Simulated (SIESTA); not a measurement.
Ge: equation of state with RPBE

Crystal: Ge.

```
Ge
1.0
     0.00000    2.82891    2.82891
     2.82891    0.00000    2.82891
     2.82891    2.82891    0.00000
Ge
2
Direct
  0.75000 0.75000 0.75000
  0.50000 0.50000 0.50000
```

| Quantity | Value |
| --- | --- |
| Program | SIESTA 5.4.2 |
| Task | equation of state |
| Functional | RPBE |
| Potentials or basis | PseudoDojo 0.4 standard (PBE files) |
| Basis | DZP (energy shift 0.002 Ry) |
| Grid cutoff | 800 Ry |
| Energy shift | 0.002 Ry |
| k mesh | 8 × 8 × 8 |
| Occupations | fermi-dirac, width 0.05 eV |
| Spin | no spin polarisation |

```yaml
Equilibrium_volume: "26.27 Å³/atom (rough: see the caveat)"
Bulk_modulus: 48 GPa (rough)
```

Energy against volume, from the lowest point:
```csv
volume (Å³/atom),energy (meV/atom)
21.281,160.75
21.733,121.65
22.186,89.10
22.639,60.42
23.092,36.14
23.545,15.88
23.997,0.00
```

All runs of the series together: 7.9 min on 1 thread of AMD EPYC 7R13 Processor (Zen 3), with other jobs on the host.

Caveat: the minimum lies near or beyond the end of the volumes run; semicore shells carry a single zeta, which can move pressures by several GPa and volumes by a few percent; the potentials were made for another functional, which shifts forces and pressure; the basis of atomic orbitals isn't converged, which shifts pressures, moduli and gaps.
